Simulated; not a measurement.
YNi2B2C:

```
Y Ni C B
1.0
    -1.77439    1.77439    5.18626
     1.77439   -1.77439    5.18626
     1.77439    1.77439   -5.18626
Y Ni C B
1 2 1 2
Direct
  0.50000 0.50000 0.00000
  0.25000 0.75000 0.50000
  0.75000 0.25000 0.50000
  0.00000 0.00000 0.00000
  0.85610 0.85610 0.00000
  0.14390 0.14390 0.00000
```

The cell is a database's computed one.

Alike in all runs: program unnamed; functional PBE; potentials or basis built-in PAW; cutoff 420 eV (not typed: the program's choice for these potentials); k mesh 9 × 9 × 9; occupations fermi-dirac, width 0.05 eV.

Starts and where they ended:

| start | free energy over the lowest (meV/atom) | net moment (μB) | site or absolute moments (μB) | gap |
| --- | --- | --- | --- | --- |
| collinear spin, ferromagnetic start of up to 1 μB; fixed moment 2 | 110.9 | 2.00 | Y +0.11; Ni +0.54; C +0.07; B +0.04 | - |
| collinear spin, program default start; fixed moment 0 | 0.0 | 0.00 | - | - |
| collinear spin, ferromagnetic start of up to 0.75 μB; fixed moment 1.5 | 58.5 | 1.50 | Y +0.09; Ni +0.41; C +0.04; B +0.03 | - |
| collinear spin, ferromagnetic start of up to 0.25 μB; fixed moment 0.5 | 4.2 | 0.50 | Y +0.03; Ni +0.16; C +0.01; B +0.01 | - |
| collinear spin, ferromagnetic start of up to 1.25 μB; fixed moment 2.5 | 178.1 | 2.50 | Y +0.14; Ni +0.66; C +0.09; B +0.05 | - |
| collinear spin, ferromagnetic start of up to 1.5 μB; fixed moment 3 | 261.8 | 3.00 | Y +0.17; Ni +0.78; C +0.11; B +0.06 | - |
| collinear spin, ferromagnetic start of up to 0.5 μB; fixed moment 1 | 22.0 | 1.00 | Y +0.06; Ni +0.29; C +0.02; B +0.02 | - |
| collinear spin, ferromagnetic start of up to 2 μB; fixed moment 4 | 492.1 | 4.00 | Y +0.24; Ni +0.98; C +0.19; B +0.08 | - |

All polarised runs hold their moment fixed, so the table maps the energy against it. A still lower state may exist.

Caveats: the total moment is fixed, so each spin has its own Fermi level; forces of over 1 eV/Å show positions far from the minimum, so gaps and moduli don't describe the material at rest (some runs).

Timing: 8 timed runs behind this (PBE single point; inputs of 6 atoms) took 10 to 23 s of wall time each (median 19 s), on 2 threads of Intel Xeon Platinum 8259CL (Skylake/Cascade Lake). Launch command: `dft run input.yaml --threads 2 --pin off --max-ram 5632MiB --backend cpu --events-out ev --progress --plain --runs-dir out`. The hosts were shared with other jobs. The program was a development build.
